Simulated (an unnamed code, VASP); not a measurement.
Given: the input of a run of VASP 6.6.1 on FePt3 (Isoferroplatinum).

Contents of INCAR:

```
SYSTEM = FePt3
ALGO = Normal
EDIFF = 1E-7
ENCUT = 520
GGA = PE
ISIF = 2
ISMEAR = -1
ISPIN = 2
LASPH = .True.
LCHARG = .False.
LMAXMIX = 4
LORBIT = 11
LREAL = .False.
LWAVE = .False.
MAGMOM = 0 0 0 3
NBANDS = 31
NELM = 120
PREC = Accurate
SIGMA = 0.05
```

KPOINTS

```
k-points
0
Gamma
  7 7 7
  0 0 0
```

The input POSCAR:

```
FePt3
1.0
    3.8380663327      0.0000000000      0.0000000000
    0.0000000000      3.8380663327      0.0000000000
    0.0000000000      0.0000000000      3.8380663327
Pt Fe
3 1
Direct
    0.5000000000      0.5000000000      0.0000000000
    0.5000000000      0.0000000000      0.5000000000
    0.0000000000      0.5000000000      0.5000000000
    0.0000000000      0.0000000000      0.0000000000
```

Potentials or basis: VASP PAW PBE potentials, release 64 (Pt, Fe).

Run with:

```sh
$ cat potpaw_PBE.64/Pt/POTCAR potpaw_PBE.64/Fe/POTCAR > POTCAR
$ mpirun -np 1 vasp_std > vasp.out
```

Task: Translate it to the unnamed code. Potentials there: unnamed-code PAW.

Result: As run (the cutoff follows the program's own potentials):

Contents of input.yaml:

```yaml
crystal:
  lattice:
    - [3.8380663327, 0.0, 0.0]
    - [0.0, 3.8380663327, 0.0]
    - [0.0, 0.0, 3.8380663327]
  atoms:
    - { symbol: Pt, position: [0.5, 0.5, 0.0] }
    - { symbol: Pt, position: [0.5, 0.0, 0.5] }
    - { symbol: Pt, position: [0.0, 0.5, 0.5] }
    - { symbol: Fe, position: [0.0, 0.0, 0.0], spin: 3.0 }
hamiltonian:
  xc: pbe
  pseudopotentials: { kind: paw }
magnetization:
  spin_polarized: true
kpoints:
  mp_grid: { grid: [7, 7, 7] }
scf:
  occupations: { method: fermi_dirac, width: 0.05 }
output:
  forces: true
  stress: true
  eigenvalues: true
```

Potentials or basis: unnamed-code PAW.

Run with:

```sh
$ dft run input.yaml --threads 1 --pin off --max-ram 3584MiB --backend cpu --events-out ev --progress --plain --runs-dir out
```

Both were run:

|  | VASP | unnamed code | unnamed code less VASP |
| --- | --- | --- | --- |
| gap on the k mesh at the Fermi level (eV) | none | none | - |
| pressure (GPa) | 14.3 | 15.0 | +0.70 |
| net moment per atom (μB) | 1.04 | 1.05 | +0.013 |
| size of the moment on the site where the two differ most (μB) | 3.15 | 3.20 | +0.050 |

Site moments also hang on the region over which each program counts them. A gap of «none» marks a metal or a gap that the smearing closes. The two sets of potentials don't hold the same shells in valence.

Spin-orbit coupling is left out, which matters for the levels of Pt.

Run times:

|  | VASP | unnamed code |
| --- | --- | --- |
| wall time | not given | 7.5 s |
| run on | 1 core | 1 thread |
| processor | AMD EPYC 7R43 (Zen 3) | Intel Xeon at 2.3 GHz |
| launch command | `mpirun -np 1 vasp_std > vasp.out` | `dft run input.yaml --threads 1 --pin off --max-ram 3584MiB --backend cpu --events-out ev --progress --plain --runs-dir out` |

Each time is that of a single run on a host shared with other jobs, which can slow it. A time includes anything else that the run computed. The unnamed code was a development build. These times show the scale of the cost.
